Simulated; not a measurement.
All cells below were computed with PBE (plane-wave PAW, no spin polarisation, atoms fixed as given).

Question: Which of them gave these results: no gap, pressure 2.3 GPa, largest force 0.00 eV/Å, largest positive Bader charge +1.45 e?
A.
TiB2 (420 eV, 10×10×8 mesh on the cell that ran, as a rule the primitive one, cold 0.0149 eV)
```cif
data_structure
_symmetry_space_group_name_H-M 'P6/mmm'
_symmetry_Int_Tables_number 191
_cell_length_a 3.0213
_cell_length_b 3.0213
_cell_length_c 3.2199
_cell_angle_alpha 90.000
_cell_angle_beta 90.000
_cell_angle_gamma 120.000
_cell_volume 25.45
loop_
_atom_site_label
_atom_site_type_symbol
_atom_site_symmetry_multiplicity
_atom_site_Wyckoff_symbol
_atom_site_fract_x
_atom_site_fract_y
_atom_site_fract_z
_atom_site_occupancy
Ti1 Ti 1 a 0.00000 0.00000 0.00000 1
B1 B 2 d 0.33333 0.66667 0.50000 1
```
B.
Ga2Os (420 eV, 8×8×8 mesh on the cell that ran, as a rule the primitive one, fermi-dirac 0.1 eV)
```cif
data_structure
_symmetry_space_group_name_H-M 'Fddd:1'
_symmetry_Int_Tables_number 70
_cell_length_a 4.8006
_cell_length_b 8.3474
_cell_length_c 8.8588
_cell_angle_alpha 90.000
_cell_angle_beta 90.000
_cell_angle_gamma 90.000
_cell_volume 354.99
loop_
_atom_site_label
_atom_site_type_symbol
_atom_site_symmetry_multiplicity
_atom_site_Wyckoff_symbol
_atom_site_fract_x
_atom_site_fract_y
_atom_site_fract_z
_atom_site_occupancy
Os1 Os 8 b 0.75000 0.75000 0.75000 1
Ga1 Ga 16 f 0.75000 0.42000 0.75000 1
```
C.
Zn (420 eV, 13×13×7 mesh on the cell that ran, as a rule the primitive one, fermi-dirac 0.1 eV)
```
Zn
1.0
     1.48187    2.56667    0.00000
    -1.48187    2.56667    0.00000
     0.00000    0.00000    4.65314
Zn
2
Direct
  0.33333 0.33333 0.25000
  0.66667 0.66667 0.75000
```

Answer: A. The others gave Zn: no gap, -7.3 GPa; Ga2Os: gap 0.59 eV, -2.8 GPa.

Origins: Zn, a known structure type with other elements, at an estimated volume; Ga2Os, a database entry at a rescaled volume; TiB2, a database entry at a rescaled volume. Caveats for one or more cells: no spin-orbit coupling, which can shift this gap by tenths of an eV.

Timing: 3 timed runs behind this (inputs of 2 to 6 atoms) took 18 to 63 s of wall time each, on one thread (processor not recorded). The program was a development build.
